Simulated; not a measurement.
# BN: an axial (c/a) deformation path

Aim: for BN, follow an axial (c/a) deformation at fixed volume.

Method: DFT r2SCAN, scalar-relativistic, plane waves, PAW.

1 further run of the same task is left out (set aside as unsound or not needed).

## 1. The starting structure

It takes space group P6_3/mmc (No. 194, hexagonal). The conventional cell has a = 2.501 Å, b = 2.501 Å, c = 6.874 Å, α = 90.00°, β = 90.00°, γ = 120.00°. Around B (site symmetry -6m2) lie 3 N at 1.44 Å. Around N (site symmetry -6m2) lie 3 B at 1.44 Å.

Structure file:

```xyz
4
Lattice="2.5010 0.0000 0.0000 -1.2505 2.1659 0.0000 0.0000 0.0000 6.8742" Properties=species:S:1:pos:R:3 pbc="T T T"
B     0.0000    1.4439    1.7185
B     1.2505    0.7220    5.1556
N     0.0000    1.4439    5.1556
N     1.2505    0.7220    1.7185
```

This cell was relaxed beforehand with the same method: volume 9.31 Å³/atom, gap on the mesh 4.89 eV.

## 2. Zero of the scan

input.yaml reads:

```yaml
crystal:
  lattice:
    - [2.5009753125, 0.0, 0.0]
    - [-1.2504876563, 2.1659081548, 0.0]
    - [0.0, 0.0, 6.8741616654]
  atoms:
    - { symbol: B, position: [0.3333333333, 0.6666666667, 0.25] }
    - { symbol: B, position: [0.6666666667, 0.3333333333, 0.75] }
    - { symbol: "N", position: [0.3333333333, 0.6666666667, 0.75] }
    - { symbol: "N", position: [0.6666666667, 0.3333333333, 0.25] }
basis:
  ecutwfc: 500
kpoints:
  mp_grid: { grid: [12, 12, 4] }
hamiltonian:
  xc: r2scan
scf:
  occupations: { method: gaussian, width: 0.05 }
output:
  forces: true
  stress: true
  eigenvalues: true
```

On the command line:

```
> dft run input.yaml --threads 1 --pin off --max-ram 2560MiB --backend cpu --events-out ev --progress --plain --runs-dir out
```

## 3. The scan: an axial (c/a) deformation path

At fixed volume and fractional coordinates, lengths along (0.000, 0.000, 1.000) are scaled against those across it; ρ is that ratio over its starting value.

## 4. Point ρ = 0.850

input.yaml, as its differences from that of step 2:

```diff
@@ -2,5 +2,5 @@
   lattice:
-    - [2.5009753125, 0.0, 0.0]
-    - [-1.2504876563, 2.1659081548, 0.0]
-    - [0.0, 0.0, 6.8741616654]
+    - [2.6401975853, 0.0, 0.0]
+    - [-1.3200987927, 2.2864781799, 0.0]
+    - [0.0, 0.0, 6.1683029011]
   atoms:
```

## 5. ρ = 1.200

input.yaml, as its differences from that of step 4:

```diff
@@ -2,5 +2,5 @@
   lattice:
-    - [2.6401975853, 0.0, 0.0]
-    - [-1.3200987927, 2.2864781799, 0.0]
-    - [0.0, 0.0, 6.1683029011]
+    - [2.3535078764, 0.0, 0.0]
+    - [-1.1767539382, 2.0381976089, 0.0]
+    - [0.0, 0.0, 7.7626005546]
   atoms:
```

## 6. Point ρ = 0.920

input.yaml, as its differences from that of step 5:

```diff
@@ -2,5 +2,5 @@
   lattice:
-    - [2.3535078764, 0.0, 0.0]
-    - [-1.1767539382, 2.0381976089, 0.0]
-    - [0.0, 0.0, 7.7626005546]
+    - [2.5714621072, 0.0, 0.0]
+    - [-1.2857310536, 2.2269515097, 0.0]
+    - [0.0, 0.0, 6.5024690411]
   atoms:
```

## 7. ρ = 1.100

input.yaml, as its differences from that of step 6:

```diff
@@ -2,5 +2,5 @@
   lattice:
-    - [2.5714621072, 0.0, 0.0]
-    - [-1.2857310536, 2.2269515097, 0.0]
-    - [0.0, 0.0, 6.5024690411]
+    - [2.4227680791, 0.0, 0.0]
+    - [-1.2113840396, 2.098178704, 0.0]
+    - [0.0, 0.0, 7.3251220465]
   atoms:
```

## 8. At ρ = 0.960

input.yaml, as its differences from that of step 7:

```diff
@@ -2,5 +2,5 @@
   lattice:
-    - [2.4227680791, 0.0, 0.0]
-    - [-1.2113840396, 2.098178704, 0.0]
-    - [0.0, 0.0, 7.3251220465]
+    - [2.5352395061, 0.0, 0.0]
+    - [-1.2676197531, 2.1955818169, 0.0]
+    - [0.0, 0.0, 6.6896063679]
   atoms:
```

## 9. Point ρ = 1.050

input.yaml, as its differences from that of step 8:

```diff
@@ -2,5 +2,5 @@
   lattice:
-    - [2.5352395061, 0.0, 0.0]
-    - [-1.2676197531, 2.1955818169, 0.0]
-    - [0.0, 0.0, 6.6896063679]
+    - [2.4606299459, 0.0, 0.0]
+    - [-1.230314973, 2.1309680424, 0.0]
+    - [0.0, 0.0, 7.1014321335]
   atoms:
```

## 10. At ρ = 0.800

input.yaml, as its differences from that of step 9:

```diff
@@ -2,5 +2,5 @@
   lattice:
-    - [2.4606299459, 0.0, 0.0]
-    - [-1.230314973, 2.1309680424, 0.0]
-    - [0.0, 0.0, 7.1014321335]
+    - [2.694093986, 0.0, 0.0]
+    - [-1.347046993, 2.3331538321, 0.0]
+    - [0.0, 0.0, 5.9239729427]
   atoms:
```

## 11. ρ = 1.300

input.yaml, as its differences from that of step 10:

```diff
@@ -2,5 +2,5 @@
   lattice:
-    - [2.694093986, 0.0, 0.0]
-    - [-1.347046993, 2.3331538321, 0.0]
-    - [0.0, 0.0, 5.9239729427]
+    - [2.2915444578, 0.0, 0.0]
+    - [-1.1457722289, 1.9845357143, 0.0]
+    - [0.0, 0.0, 8.1880781007]
   atoms:
```

(Steps that only read results are left out.)

Before running it: what results should come out? Wanted: highest point.

**Answer**, as computed:

| quantity | value |
| --- | --- |
| highest point | 552.2 meV/atom at ρ = 1.300 |

No sampled point lies below the undisturbed cell. No further minimum shows among the sampled points. The gap on the mesh stays between 4.27 and 5.02 eV.

**Sources of the measured values.**

Q: Is the gap direct or indirect, and at what energy does it appear?

A: In bulk crystals it is indirect. Photoluminescence at 8 K from crystals grown at high pressure and temperature shows phonon-assisted lines at 5.76, 5.79, 5.86 and 5.89 eV, which the authors take as proof of an indirect gap [3]. Reflectance of a bulk crystal at 10 K has a maximum at 6.1 eV, assigned to direct excitons [6]. A film laid down on sapphire by pulsed laser deposition absorbs most strongly near 214 nm at room temperature, and a Tauc plot was read as a direct gap of about 5.95 eV [8]. That reading is doubtful as a band gap, since the Tauc construction assumes band-to-band absorption without excitonic effects and the edge here is strongly excitonic. An exciton lies below the quasiparticle gap of its own kind, direct or indirect, by its binding energy, some tenths of an eV, and the phonon-assisted lines lie lower still by the energy of the emitted phonon.

Q: How wide are the valence bands?

A: Angle-resolved photoemission at 25 K, on a bulk-like flake exfoliated onto Nb-doped TiO₂, gives 6.8 eV for the π band and 19.4 eV for the π and σ bands together [5].

Q: What are the zone-centre phonon frequencies?

A: The high-frequency in-plane E₂g Raman mode lies at 1366.6 ± 0.2 cm⁻¹ as a mean over six bulk crystals [1], and at 1365.46 ± 0.04 cm⁻¹ in a floating-zone crystal of natural isotopic composition at 295 K [2]. The difference of 1.1 cm⁻¹ exceeds both stated errors and may come from spectrometer calibration. The interlayer shear mode of the same floating-zone crystal is at 51.78 ± 0.09 cm⁻¹ [2]. The infrared-active in-plane E₁u TO mode, fitted to room-temperature reflectance of three epitaxial films on sapphire between 8 and 60 nm thick, falls between 1367.15 and 1368.66 cm⁻¹ [7]; strain may contribute to this spread.

Q: How strongly do the layers bind?

A: Force microscopy on small mesas in ambient air at room temperature gives a cohesion energy of 0.326 ± 0.026 J/m² when the layers are pulled apart and 0.372 ± 0.015 J/m² when they are sheared [4]. The authors suggest that a little friction raises the shear result [4]. The first value is therefore the better one to set beside a calculated interlayer binding energy.

Q: What does pressure do?

A: Earlier work quoted in [3] found that the absorption edge moves down by 36 ± 1 meV/GPa up to 2.3 GPa. Other earlier measurements, also quoted there, show the high- and low-frequency E₂g modes rising by about 4 and 5 cm⁻¹/GPa between 0 and 11 GPa, and place the change to wurtzite BN near 13 GPa [3]. That pressure probably marks a kinetic onset on compression, so it is not a test of the enthalpy crossing between the two phases.

Sources

[1] "Raman Signature and Phonon Dispersion of Atomically Thin Boron Nitride" (2020, arXiv:2008.01656)
[2] "Growth of hexagonal BN crystals by traveling-solvent floating zone" (2024, arXiv:2412.17195)
[3] "Spontaneous emission of color centers at 4eV in hexagonal boron nitride under hydrostatic pressure" (2019, arXiv:1905.07985)
[4] "Direct measurements of interfacial adhesion in 2D materials and van der Waals heterostructures in ambient air" (2020, doi:10.1038/s41467-020-19411-7)
[5] "Electronic Structure of Exfoliated and Epitaxial Hexagonal Boron Nitride" (2018, arXiv:1807.11252)
[6] "Direct band-gap crossover in epitaxial monolayer boron nitride" (2019, doi:10.1038/s41467-019-10610-5)
[7] "Temperature induced giant shift of phonon energy in epitaxial boron nitride layers" (2022, arXiv:2204.12905)
[8] "Unidirectional domain growth of hexagonal boron nitride thin films" (2022, arXiv:2208.09469)

Time and hardware: 9 of the runs behind this (r2SCAN single point; inputs of 4 atoms) needed 2.3 to 3 s of wall time each (median 2.4 s), on one thread of Intel Xeon Platinum 8488C (Sapphire Rapids). The hosts were shared with other jobs. The program was a development build.
